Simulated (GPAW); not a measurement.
Set up this calculation in GPAW 26.7.0, as an ASE script.

- Task: single point
- Functional: PBEsol
- Potentials or basis: PAW data sets generated in the run's folder for this functional
- Cutoff: 800 eV
- Basis: pw
- k mesh: 7 × 7 × 7
- Occupations: fermi-dirac, width 0.05 eV
- Spin: no spin polarisation
- Maxiter: 150

Ta2O5:

```
Ta O
1.0
    -2.65173    2.65173    4.79352
     2.65173   -2.65173    4.79352
     2.65173    2.65173   -4.79352
Ta O
2 5
Direct
  0.80191 0.80191 0.00000
  0.19809 0.19809 0.00000
  0.50000 0.50000 0.50000
  0.00000 0.00000 0.50000
  0.00000 0.50000 0.00000
  0.50000 0.00000 0.00000
  0.00000 0.00000 0.00000
```

The cell comes from a database or a generator and needn't be the stable form of this composition.

One way to write it, as run:

run.py

```python
from ase import Atoms
from ase.dft.bandgap import bandgap
from ase.io import write
from ase.units import Bohr, GPa
from gpaw import GPAW, PW, setup_paths
from gpaw.elf import elf_from_dft_calculation

setup_paths.insert(0, '.')

atoms = Atoms(['Ta', 'Ta', 'O', 'O', 'O', 'O', 'O'],
              cell=[[-2.651726, 2.651726, 4.793525],
                    [2.651726, -2.651726, 4.793525],
                    [2.651726, 2.651726, -4.793525]],
              scaled_positions=[[0.801911, 0.801911, 0.0],
                                [0.198089, 0.198089, 0.0],
                                [0.5, 0.5, 0.5],
                                [0.0, 0.0, 0.5],
                                [0.0, 0.5, 0.0],
                                [0.5, 0.0, 0.0],
                                [0.0, 0.0, 0.0]],
              pbc=True)

calc = GPAW(mode=PW(800),
            xc='PBEsol',
            kpts={'size': (7, 7, 7), 'gamma': True},
            occupations={'name': 'fermi-dirac', 'width': 0.05},
            nbands=49,
            convergence={'density': 1e-05, 'energy': 1e-05},
            maxiter=150,
            txt='gpaw.txt')
atoms.calc = calc
energy = atoms.get_potential_energy()
forces = atoms.get_forces()
stress = atoms.get_stress()
calc.write('gs.gpw')
write('result.traj', atoms)
print(f'Energy: {energy:.6f} eV')
print('Forces (eV/A):')
print(forces.round(4))
print('Stress (GPa):', (stress / GPa).round(3))
print('Fermi level:', round(calc.get_fermi_level(), 4), 'eV')
print(f'Gap: {bandgap(calc)[0]:.4f} eV, direct: {bandgap(calc, direct=True)[0]:.4f} eV')

# fields on the real-space grid
write('density.cube', atoms, data=calc.get_pseudo_density() * Bohr**3)
write('potential.cube', atoms, data=calc.get_electrostatic_potential())
write('elf.cube', atoms, data=elf_from_dft_calculation(calc).data)
```

Potentials or basis: PAW data sets generated in the run's folder for this functional, pw.

Run with:

```sh
$ gpaw-setup -f PBEsol O Ta
$ OMP_NUM_THREADS=1 python run.py
```

Results of the run:

The pressure is -3.8 GPa. The largest force is 0.130 eV/Å and the band gap on the k mesh is 1.58 eV, direct.

Caveat: spin-orbit coupling is left out, which moves the levels of the heavy elements; an odd mesh through Γ misses points on the zone boundary, where band edges often lie.

Run time: 6 min on 1 thread of Arm Neoverse V1, with other jobs on the host, peak memory 0.53 GiB.
